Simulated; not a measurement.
Input of a run:

File input.yaml:

```yaml
crystal:
  lattice:
    - [1.3622969706, 0.7865225227, 4.24445499]
    - [-1.3622969706, 0.7865225227, 4.24445499]
    - [0.0, -1.5730450454, 4.24445499]
  atoms:
    - { symbol: Pt, position: [0.5, 0.5, 0.5] }
    - { symbol: Cu, position: [0.0, 0.0, 0.0] }
hamiltonian:
  xc: pbesol
  pseudopotentials: { kind: paw }
  dispersion: d3bj
kpoints:
  mp_grid: { grid: [11, 11, 11] }
scf:
  occupations: { method: fermi_dirac, width: 0.05 }
output:
  forces: true
  stress: true
  eigenvalues: true
  write_density: true
  write_potential: true
  elf: true
  volumetric_format: npy
relax:
  f_tol: 0.01
  max_steps: 40
  cell: { stress_tol: 0.05 }
```

Potentials or basis: built-in PAW.

Command:

```bash
$ dft run input.yaml --threads 2 --pin off --max-ram 5632MiB --backend cpu --events-out ev --progress --plain --runs-dir out
```

Question: Estimate the band gap on the k mesh.

Answer: None (metal or under the smearing width).

Question: Predict the relaxed cell.

Answer: a = 4.448 Å, b = 4.448 Å, c = 4.448 Å, α = 35.07°, β = 35.07°, γ = 35.07°.

Question: What does it give for the space group after relaxing (to 0.05 Å)?

Answer: R-3m (No. 166).

Question: What does it give for the relaxed volume?

Answer: 12.97 Å³/atom.

Final structure:
```xyz
2
Lattice="1.3400 0.7737 4.1699 -1.3400 0.7737 4.1699 0.0000 -1.5473 4.1699" Properties=species:S:1:pos:R:3 pbc="T T T"
Pt    0.0000    0.0000    6.2548
Cu    0.0000    0.0000    0.0000
```

Caveat: pairwise dispersion overbinds metals, which lowers pressure and volume; the PAW data sets come from PBE, with cores solved anew for the run's functional, which leaves a small shift of forces and pressure. The run has no spin-orbit coupling, so splittings on Pt are missing.

Cost: the PBEsol+D3(BJ) cell relaxation behind this (2 atoms in its input) took 77 s of wall time on 2 threads of Intel Xeon at 2.5 GHz (Skylake/Cascade Lake), with a peak memory of 0.42 GiB. The host was shared, and the program was a development build.
